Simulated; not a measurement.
**BAs: moving B off its site**

BAs, F-43m, a = 4.777 Å (as given, not relaxed at this level: 2.8 GPa). The program: PBE, PAW, 420 eV, Γ-centred 6×6×6 mesh on 8 atoms, Gaussian smearing 0.05 eV; no spin polarisation.

```yaml
crystal:
  lattice:
    - [4.77700, 0.00000, 0.00000]
    - [0.00000, -4.77700, 0.00000]
    - [0.00000, 0.00000, -4.77700]
  atoms:
    - { symbol: B, position: [0.00000, 0.50000, 0.50000] }
    - { symbol: B, position: [0.50000, 0.00000, 0.50000] }
    - { symbol: B, position: [0.50000, 0.50000, 0.00000] }
    - { symbol: B, position: [0.00000, 0.00000, 0.00000] }
    - { symbol: As, position: [0.75000, 0.75000, 0.75000] }
    - { symbol: As, position: [0.25000, 0.25000, 0.75000] }
    - { symbol: As, position: [0.25000, 0.75000, 0.25000] }
    - { symbol: As, position: [0.75000, 0.25000, 0.25000] }
```

Atom 1 (B) moves by x along the unit vector (1.000, 0.000, 0.000), with its periodic images; all else is held. y is the free energy of the cell over the start, F the force along the path summed over the moved atoms. Symmetry makes y even in x.

| x (Å) | y (meV) | F (eV/Å) |
| --- | --- | --- |
| -0.200 | 330.1 | 3.26 |
| -0.120 | 119.9 | 1.99 |
| -0.040 | 13.4 | 0.67 |
| 0.000 | 0.0 | 0.00 |
| 0.060 | 30.1 | -1.00 |
| 0.080 | 53.4 | -1.33 |
| 0.100 | ? | ? |
| 0.140 | 162.9 | -2.31 |
| 0.160 | 212.3 | -2.63 |
| 0.180 | 268.1 | -2.95 |

Q: Fit y = c2 x² + c4 x⁴ to the energies of the other rows, give the force constant, and predict energy and force of the missing row.

A: Least squares on the rows shown. y = 8366.8 x² − 2855.2 x⁴. The force constant is 2 c2 = 16.7 eV/Å², for the cell as given, at 2.8 GPa (for all images moving together, not for a lone atom). The force −dy/dx at the missing row is -1.66 eV/Å (computed -1.66). At x = 0.100 the fit asked for gives 83.4 meV. The run gave 83.4 meV, the same to the digits shown.

Cost: 10 runs of about 7.2 core-minutes in all, on AMD EPYC (Zen 3) (shared hosts).